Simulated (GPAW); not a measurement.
Crystal: TiO.

```
CELL_PARAMETERS angstrom
3.03100 0.00000 0.00000
-1.51550 2.62492 0.00000
0.00000 0.00000 3.23770
ATOMIC_POSITIONS crystal
Ti 0.66667 0.33333 0.00000
O 0.00000 0.00000 0.50000
```

```yaml
Program: GPAW 26.7.0
Task: relaxation of cell and atoms
Functional: PBEsol
Dispersion: D4
Potentials_or_basis: PAW data sets generated in the run's folder for this functional
Cutoff: 800 eV
Basis: pw
k_mesh: 9 × 9 × 7
Occupations: fermi-dirac, width 0.05 eV
Spin: no spin polarisation
```

At the start: pressure -41.5 GPa; volume 12.88 Å³/atom.

Task: How do energy, volume and symmetry change on relaxing?

Result: Over 8 steps the energy falls by 641.2 meV/atom and the volume is 9.37 Å³/atom (-27.3 %); space group P-6m2 (No. 187, to 0.05 Å).

Step by step:
```tsv
step	energy change (eV)	largest force (eV/Å)	pressure (GPa)	volume (Å³)
1	0.0000	0.0000	-41.50	25.76
2	-0.4619	0.0000	-37.90	23.98
3	-1.2721	0.0000	-5.70	19.14
4	-1.2788	0.0000	2.96	18.52
5	-1.2812	0.0000	0.42	18.69
6	-1.2817	0.0000	0.05	18.72
7	-1.2824	0.0000	-0.23	18.75
8	-1.2823	0.0000	-0.06	18.74
```

Final structure:
```
Ti O
1.0
     2.78403    0.00000    0.00000
    -1.39201    2.41104    0.00000
     0.00000    0.00000    2.79117
Ti O
1 1
Direct
  0.66667 0.33333 0.00000
  0.00000 0.00000 0.50000
```

Caveat: the real-space grid changes only in steps as the cell moves; the volume moved by over 15 % at a fixed basis, so the end points are rough; pairwise dispersion overbinds metals, which lowers pressure and volume.

The PBEsol+D4 cell relaxation behind this (2 atoms in its input) took 2.5 min of wall time on one thread of Arm Neoverse V2. The host was shared with other jobs, which can slow a run.
